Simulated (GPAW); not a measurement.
# Cu3Sn (Fm-3m) in GPAW: single point with PBE

Aim: the single point of Cu3Sn with PBE.

Program: GPAW 26.7.0. These are calculated values, not measurements. Logs are shortened: lines on timing, memory, paths and dates and some standing lists are left out, and cuts for length are marked. The log counts tension as positive stress, the text compression.

## Step 1: The crystal as given

Symmetry: Fm-3m, No. 225, cubic system. The conventional cell has a = 6.166 Å, b = 6.166 Å, c = 6.166 Å, α = 90.00°, β = 90.00°, γ = 90.00°. Sn (site symmetry m-3m) has 8 Cu at 2.67 Å as nearest neighbours. Around Cu (site symmetry -43m) lie 4 Sn at 2.67 Å and 4 Cu at 2.67 Å. Cu (site symmetry m-3m) is surrounded by 8 Cu at 2.67 Å.

The cell comes from a database or a generator and needn't be the stable form of this composition.

## Step 2: Single point, PBE

Contents of Cu3Sn.xyz:

```xyz
4
Lattice="0.0000000000 3.0830250000 3.0830250000 3.0830250000 0.0000000000 3.0830250000 3.0830250000 3.0830250000 0.0000000000" Properties=species:S:1:pos:R:3 pbc="T T T"
Sn     0.0000000000      0.0000000000      0.0000000000
Cu     1.5415125000      1.5415125000      1.5415125000
Cu     4.6245375000      4.6245375000      4.6245375000
Cu     3.0830250000      3.0830250000      3.0830250000
```

Potentials or basis: GPAW PAW data sets (gpaw-data 1.2.1), pw.

The run is started by

```
> OMP_NUM_THREADS=1 gpaw run Cu3Sn.xyz -p 'mode=PW(600),xc=PBE,kpts={size:(8,8,8),gamma:True},occupations={name:fermi-dirac,width:0.05},nbands=42,convergence={density:1e-05,energy:1e-05},maxiter=150,txt=gpaw.txt' --properties efs -w gs.gpw
```

Output:

```text
__  _  _
 | _ |_)|_||  |
 |__||  | ||/\| - 26.7.0

Input parameters:
  mode=PW(ecut=600.0),
  convergence={'density': 1e-05, 'energy': 1e-05},
  kpts=MonkhorstPack(size=[8, 8, 8], gamma=True),
  maxiter=150,
  nbands=42,
  occupations=Occupations(name='fermi-dirac', width=0.05),
  xc=XC(name='PBE')

Diagonalizing LCAO Hamiltonian
Converting LCAO to pw mode

                     Cu

                Cu

            Cu

       Sn

Atoms  # Å, Bohr magnetons
|   | symbol |        x |        y |        z |    initial magnetic moments |
|---|--------|----------|----------|----------|-----------------------------|
| 0 |     Sn | 0.000000 | 0.000000 | 0.000000 | ( 0.0000,  0.0000,  0.0000) |
| 1 |     Cu | 1.541513 | 1.541513 | 1.541513 | ( 0.0000,  0.0000,  0.0000) |
| 2 |     Cu | 4.624537 | 4.624537 | 4.624537 | ( 0.0000,  0.0000,  0.0000) |
| 3 |     Cu | 3.083025 | 3.083025 | 3.083025 | ( 0.0000,  0.0000,  0.0000) |

Unit cell  # Å
| periodic |        x |        y |        z |  lengths |    angles |
|----------|----------|----------|----------|----------|-----------|
|      yes | 0.000000 | 3.083025 | 3.083025 | 4.360056 | 60.000000 |
|      yes | 3.083025 | 0.000000 | 3.083025 | 4.360056 | 60.000000 |
|      yes | 3.083025 | 3.083025 | 0.000000 | 4.360056 | 60.000000 |

Number of symmetries: 48
Symmetry operations  # r_c * U_cc + t_c -> r_c
|    | kind |            matrix            |
|----|------|------------------------------|
|  0 |  σ   |  1, 0, 0,  1, 0,-1,  1,-1, 0 |
|  1 |  C2  |  1, 0, 0,  1,-1, 0,  1, 0,-1 |
|  2 |  E   |  1, 0, 0,  0, 1, 0,  0, 0, 1 |
|  3 |  σ   |  1, 0, 0,  0, 0, 1,  0, 1, 0 |
|  4 |  C4  |  1, 0,-1,  1, 0, 0,  1,-1, 0 |
|  5 |  S6  |  1, 0,-1,  1,-1, 0,  1, 0, 0 |
|  6 |  σ   |  1, 0,-1,  0, 1,-1,  0, 0,-1 |
|  7 |  C3  |  1, 0,-1,  0, 0,-1,  0, 1,-1 |
|  8 |  S6  |  1,-1, 0,  1, 0, 0,  1, 0,-1 |
|  9 |  C4  |  1,-1, 0,  1, 0,-1,  1, 0, 0 |
| 10 |  C3  |  1,-1, 0,  0,-1, 1,  0,-1, 0 |
| 11 |  σ   |  1,-1, 0,  0,-1, 0,  0,-1, 1 |
| 12 |  σ   |  0, 1, 0,  1, 0, 0,  0, 0, 1 |
| 13 |  C4  |  0, 1, 0,  0, 1,-1, -1, 1, 0 |
| 14 |  C3  |  0, 1, 0,  0, 0, 1,  1, 0, 0 |
| 15 |  S6  |  0, 1, 0, -1, 1, 0,  0, 1,-1 |
| 16 |  C2  |  0, 1,-1,  1, 0,-1,  0, 0,-1 |
| 17 |  σ   |  0, 1,-1,  0, 1, 0, -1, 1, 0 |
| 18 |  S4  |  0, 1,-1,  0, 0,-1,  1, 0,-1 |
| 19 |  C4  |  0, 1,-1, -1, 1, 0,  0, 1, 0 |
| 20 |  C3  |  0, 0, 1,  1, 0, 0,  0, 1, 0 |
| 21 |  σ   |  0, 0, 1,  0, 1, 0,  1, 0, 0 |
| 22 |  S6  |  0, 0, 1,  0,-1, 1, -1, 0, 1 |
| 23 |  C4  |  0, 0, 1, -1, 0, 1,  0,-1, 1 |
| 24 |  S4  |  0, 0,-1,  1, 0,-1,  0, 1,-1 |
| 25 |  C3  |  0, 0,-1,  0, 1,-1,  1, 0,-1 |
| 26 |  C2  |  0, 0,-1,  0,-1, 0, -1, 0, 0 |
| 27 |  S6  |  0, 0,-1, -1, 0, 0,  0,-1, 0 |
| 28 |  S4  |  0,-1, 1,  1,-1, 0,  0,-1, 0 |
| 29 |  C4  |  0,-1, 1,  0, 0, 1, -1, 0, 1 |
| 30 |  C2  |  0,-1, 1,  0,-1, 0,  1,-1, 0 |
| 31 |  σ   |  0,-1, 1, -1, 0, 1,  0, 0, 1 |
| 32 |  C3  |  0,-1, 0,  1,-1, 0,  0,-1, 1 |
| 33 |  S6  |  0,-1, 0,  0, 0,-1, -1, 0, 0 |
| 34 |  S4  |  0,-1, 0,  0,-1, 1,  1,-1, 0 |
| 35 |  C2  |  0,-1, 0, -1, 0, 0,  0, 0,-1 |
| 36 |  C2  | -1, 1, 0,  0, 1, 0,  0, 1,-1 |
| 37 |  S6  | -1, 1, 0,  0, 1,-1,  0, 1, 0 |
| 38 |  S4  | -1, 1, 0, -1, 0, 1, -1, 0, 0 |
| 39 |  C3  | -1, 1, 0, -1, 0, 0, -1, 0, 1 |
| 40 |  S6  | -1, 0, 1,  0, 0, 1,  0,-1, 1 |
| 41 |  C2  | -1, 0, 1,  0,-1, 1,  0, 0, 1 |
| 42 |  C3  | -1, 0, 1, -1, 1, 0, -1, 0, 0 |
| 43 |  S4  | -1, 0, 1, -1, 0, 0, -1, 1, 0 |
| 44 |  C2  | -1, 0, 0,  0, 0,-1,  0,-1, 0 |
| 45 |  i   | -1, 0, 0,  0,-1, 0,  0, 0,-1 |
| 46 |  σ   | -1, 0, 0, -1, 1, 0, -1, 0, 1 |
| 47 |  C2  | -1, 0, 0, -1, 0, 1, -1, 1, 0 |

BZ-sampling:
  Number of BZ points: 512
  Number of IBZ points: 29

  Monkhorst-Pack size: [8, 8, 8]
  Monkhorst-Pack shift: [0.0625, 0.0625, 0.0625]

K-points  # in reciprocal-cell coordinates
|     |                                coordinates |     weight |
|-----|--------------------------------------------|------------|
|   0 | (  0.00000000,   0.00000000,   0.00000000) | 0.00195312 |
|   1 | (  0.12500000,   0.12500000,   0.00000000) | 0.01171875 |
|   2 | (  0.12500000,   0.12500000,   0.12500000) | 0.01562500 |
|   3 | (  0.25000000,   0.12500000,   0.12500000) | 0.02343750 |
|   4 | (  0.25000000,   0.25000000,   0.00000000) | 0.01171875 |
|   5 | (  0.25000000,   0.25000000,   0.12500000) | 0.04687500 |
|   6 | (  0.25000000,   0.25000000,   0.25000000) | 0.01562500 |
|   7 | (  0.37500000,   0.25000000,  -0.37500000) | 0.04687500 |
|   8 | (  0.37500000,   0.25000000,   0.12500000) | 0.04687500 |
|   9 | (  0.37500000,   0.25000000,   0.25000000) | 0.04687500 |
| ... |                                            |            |
|  28 | (  0.50000000,   0.50000000,   0.50000000) | 0.00781250 |

Plane wave coefficients: 1972
Cutoff: 600.0 eV

Spin-components: 1 (collinear spins)
Bands:           42
Projectors:      24
Spin-degeneracy: 2
Datatype:        complex128

Density:
  Valence electrons: 47.0
  Components: 1
  Grid points: [25 25 25]
  Charge: 0.0  # |e|

Potential:
  Grid points: [25 25 25]

species:
  Sn:
    name:    Tin
    Z:       50.0
    valence: 14
    core:    36
    charge:  0.0  # [|e|]
    compensation charges:
      type: gauss
      rc: 0.38  # [Å]
      lmax: 2
    cutoffs:
      filter: 2.23  # [Å]
      core: 2.35  # [Å]
    projectors
    | kind |    occ | energy [eV] | rcut [Å] |
    |------|--------|-------------|----------|
    |   5s |  2.000 |     -10.538 |    1.201 |
    |   5p |  2.000 |      -3.696 |    1.270 |
    |   4d | 10.000 |     -25.845 |    1.185 |
    |    s |        |      16.674 |    1.201 |
    |    p |        |      23.515 |    1.270 |
    |    d |        |       1.367 |    1.185 |

    Using partial waves for Sn as LCAO basis

  Cu:
    name:    Copper
    Z:       29.0
    valence: 11
    core:    18
    charge:  0.0  # [|e|]
    compensation charges:
      type: gauss
      rc: 0.33  # [Å]
      lmax: 2
    cutoffs:
      filter: 2.06  # [Å]
      core: 2.43  # [Å]
    projectors
    | kind |    occ | energy [eV] | rcut [Å] |
    |------|--------|-------------|----------|
    |   4s |  1.000 |      -4.609 |    1.164 |
    |   4p |  0.000 |      -0.698 |    1.164 |
    |   3d | 10.000 |      -5.039 |    1.058 |
    |    s |        |      22.603 |    1.164 |
    |    p |        |      26.513 |    1.164 |
    |    d |        |      22.172 |    1.058 |

    Using partial waves for Cu as LCAO basis

Reference energy: -303075.048830  # eV

eigensolver:
  PPCG
  Converge bands: occupied
  niter=2

density mixing:
  MSR1-Mixer
  Pratt-step length: 0.05
  Maximum mixing coefficient: 0.75
  Old densities: 10
  SVD Regularization: 0.005
  Good broyden scale: 1.0
  Trust region scale: 1.0
  Backstep threshold: 4.0
  History deletion threshold: 6.0
  Fourier metric: weight=20.0, sigma=0.015

occupation numbers:
  Fermi-Dirac:
    width: 0.0500  # eV

poisson solver:
  ecut: 4800.0  # eV

xc functional:
  name: PBE with 2 nearest neighbor stencil

convergence criteria:
- Maximum integral of absolute [dens]ity change: 1e-05 electrons / valence electron
- Maximum [total energy] change in last 3 cyles: 1e-05 eV / valence electron
- Maximum integral of absolute [eigenst]ate change: 4e-08 eV^2 / valence electron
maximum number of iterations: 150

SCF iterations
|iter     | |      energy | eigst |  dens |
|---------|-|-------------|-------|-------|
|iter:   1| |  -17.569825 | +0.39 |       |
|iter:   2| |  -16.550337 | -1.73 | -1.04 |
|iter:   3| |  -15.060751 | -1.19 | -1.11 |
|iter:   4| |  -14.887471 | -2.43 | -1.73 |
|iter:   5| |  -14.878487 | -3.29 | -1.96 |
|iter:   6| |  -14.863180 | -3.57 | -2.07 |
|iter:   7| |  -14.862322 | -4.58 | -2.70 |
|iter:   8| |  -14.862314 | -5.52 | -3.33 |
|iter:   9| |  -14.862319c| -6.38 | -3.80 |
|iter:  10| |  -14.862320c| -7.64c| -4.46 |
|iter:  11| |  -14.862320c| -7.87c| -4.75 |
|iter:  12| |  -14.862320c| -9.21c| -5.70c|

Converged in 12 steps
Energy contributions relative to reference atoms: (reference = -303075.048830)

Energy contributions:
  Kinetic:         -25.054609
  Coulomb:          19.622651
  Zero:              0.077592
  External:          0.000000
  Xc:               -9.502671
  Entropy:          -0.010565
  Spinorbit:         0.000000
  ----------------------------
  Free energy:     -14.867602
  Extrapolated:    -14.862320

dipole moment: (-20.721421, -20.721421, -20.721421)  # |e|*Ang

Fermi level: 8.877
Eigenvalues  # (at kpt = [0.000, 0.000, 0.000])
| band index |      eig [eV] | occ [0-2] |
|------------|---------------|-----------|
|          0 |       -12.879 |     2.000 |
|        ... |               |           |
|         13 |         5.275 |     2.000 |
|         14 |         6.030 |     2.000 |
|         15 |         6.030 |     2.000 |
|         16 |         6.030 |     2.000 |
|         17 |         6.048 |     2.000 |
|         18 |         6.048 |     2.000 |
[... 8 lines left out ...]
|         27 |        12.210 |     0.000 |
|         28 |        12.858 |     0.000 |
|        ... |               |           |
|         41 |        32.222 |     0.000 |

No gap
No difference between direct/indirect transitions

Forces  # eV/Ang
|       x |        y |        z |
|---------|----------|----------|
| 0.00000 |  0.00000 | -0.00000 |  # Sn   0
| 0.00000 |  0.00000 |  0.00000 |  # Cu   1
| 0.00000 |  0.00000 |  0.00000 |  # Cu   2
| 0.00000 | -0.00000 | -0.00000 |  # Cu   3

Stress tensor  # eV/Ang^3
|         x |         y |         z |
|-----------|-----------|-----------|
| -0.003261 |  0.000000 | -0.000000 |
|  0.000000 | -0.003261 |  0.000000 |
| -0.000000 |  0.000000 | -0.003261 |

# Writing to gs.gpw (mode='')
```

Run time: 47 s. Hardware: 1 thread of Arm Neoverse V2, shared host; peak memory 0.21 GiB.

Results:

- Free energy: -14.8676 eV
- Pressure: 0.5 GPa
- Band gap on the k mesh: none (metal or under the smearing width)

Caveat: with these Cu and Au data sets, volumes or pressures lay over 1.5 % or 2 GPa off other programs in two to four cells of ten.
